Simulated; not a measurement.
LaAs2Ru2:

```
La Ru As
1.0
    -2.09034    2.09034    5.46388
     2.09034   -2.09034    5.46388
     2.09034    2.09034   -5.46388
La Ru As
1 2 2
Cartesian
  0.0000 0.0000 0.0000
  2.0903 0.0000 2.7319
  0.0000 2.0903 2.7319
  0.0000 0.0000 6.9686
  0.0000 0.0000 3.9592
```

The cell is a database's computed one.

* Program: an electronic-structure code
* Task: relaxation of cell and atoms
* Functional: PBEsol
* Potentials or basis: built-in PAW
* Cutoff: 420 eV (not typed: the program's choice for these potentials)
* k mesh: 9 × 9 × 9
* Occupations: fermi-dirac, width 0.05 eV
* Spin: no spin polarisation

At the start: volume 19.10 Å³/atom.

**Question.** Where does the relaxation end?

**Answer.** It ends after 7 steps and the volume is 18.29 Å³/atom (-4.2 %); space group I4/mmm (No. 139, to 0.05 Å).

Step by step:
| step | energy change (eV) | largest force (eV/Å) | volume (Å³) |
| --- | --- | --- | --- |
| 1 | 0.0000 | 0.0865 | 95.50 |
| 2 | -0.0063 | 0.2288 | 89.44 |
| 3 | -0.0452 | 0.0069 | 92.05 |
| 4 | -0.0461 | 0.0170 | 91.95 |
| 5 | -0.0480 | 0.0448 | 91.49 |
| 6 | -0.0482 | 0.0003 | 91.44 |
| 7 | -0.0476 | 0.0004 | 91.44 |

Final structure:
```
CELL_PARAMETERS angstrom
-2.08500 2.08500 5.25869
2.08500 -2.08500 5.25869
2.08500 2.08500 -5.25869
ATOMIC_POSITIONS crystal
La 0.00000 0.00000 0.00000
Ru 0.25000 0.75000 0.50000
Ru 0.75000 0.25000 0.50000
As 0.63317 0.63317 0.00000
As 0.36683 0.36683 0.00000
```

Caveat: the plane-wave basis is chosen anew once the cell has moved, so the energies of steps on either side of that aren't comparable; the PAW data sets come from PBE, with cores solved anew for the run's functional, which leaves a small shift of forces and pressure.

A run of the PBEsol cell relaxation behind this (5 atoms in its input) took 1.7 min of wall time on one thread of Intel Xeon at 2.3 GHz, with a peak memory of 0.61 GiB. Launch command: `dft run input.yaml --threads 1 --pin off --max-ram 3584MiB --backend cpu --events-out ev --progress --plain --runs-dir out`. The host was shared with other jobs. The program was a development build.
